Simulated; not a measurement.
# LiHg: computed DOS

```cif
data_structure
_symmetry_space_group_name_H-M 'Pm-3m'
_symmetry_Int_Tables_number 221
_cell_length_a 3.2870
_cell_length_b 3.2870
_cell_length_c 3.2870
_cell_angle_alpha 90.000
_cell_angle_beta 90.000
_cell_angle_gamma 90.000
_cell_volume 35.51
loop_
_atom_site_label
_atom_site_type_symbol
_atom_site_symmetry_multiplicity
_atom_site_Wyckoff_symbol
_atom_site_fract_x
_atom_site_fract_y
_atom_site_fract_z
_atom_site_occupancy
Li1 Li 1 a 0.00000 0.00000 0.00000 1
Hg1 Hg 1 b 0.50000 0.50000 0.50000 1
```

The runs use the primitive cell with vectors (3.287, 0.000, 0.000), (0.000, 3.287, 0.000), (0.000, 0.000, 3.287) Å, to which the k mesh refers.

It takes space group Pm-3m (No. 221, cubic). Conventional cell: a = 3.287 Å, b = 3.287 Å, c = 3.287 Å, α = 90.00°, β = 90.00°, γ = 90.00°. Around Li (site symmetry m-3m) lie 8 Hg at 2.85 Å. Hg (site symmetry m-3m) has 8 Li at 2.85 Å as nearest neighbours.

The cell is COD entry 9008816, as deposited and not checked against the literature; nothing was relaxed.

No spin–orbit coupling, which matters for the heavy atoms here.

Method: DFT, PBEsol, all-electron LAPW, scalar-relativistic.

Settings: a Γ-centred 12×12×12 k mesh, Fermi–Dirac smearing of 0.05 eV, basis error target 0.25 meV/atom, no spin polarisation.

States per eV and cell, averaged over 0.4 eV, from -5.8 to 4.0 eV, with energies (bin centres) from the Fermi level; empty bins are left out. 

| E (eV) | total |
| --- | --- |
| -5.7 | 0.36 |
| -5.3 | 0.41 |
| -4.9 | 0.53 |
| -4.5 | 0.58 |
| -4.1 | 0.46 |
| -3.7 | 0.37 |
| -3.3 | 0.30 |
| -2.9 | 0.25 |
| -2.5 | 0.21 |
| -2.1 | 0.27 |
| -1.7 | 0.36 |
| -1.3 | 0.48 |
| -0.9 | 0.69 |
| -0.5 | 0.66 |
| -0.1 | 0.61 |
| 0.3 | 0.62 |
| 0.7 | 0.58 |
| 1.1 | 0.55 |
| 1.5 | 0.53 |
| 1.9 | 0.53 |
| 2.3 | 0.53 |
| 2.7 | 0.54 |
| 3.1 | 0.60 |
| 3.5 | 0.53 |
| 3.9 | 0.58 |

Run time: the run behind this (2 atoms in its input) needed 11 s (wall time) on one thread of Intel Xeon 6975P-C (Granite Rapids), with a peak memory of 0.43 GiB. Launch command: `dft run input.yaml --threads 1 --pin off --max-ram 3072MiB --backend cpu --events-out ev --progress --plain --runs-dir out`. The host was shared, so the time is rough. The program was a development build.
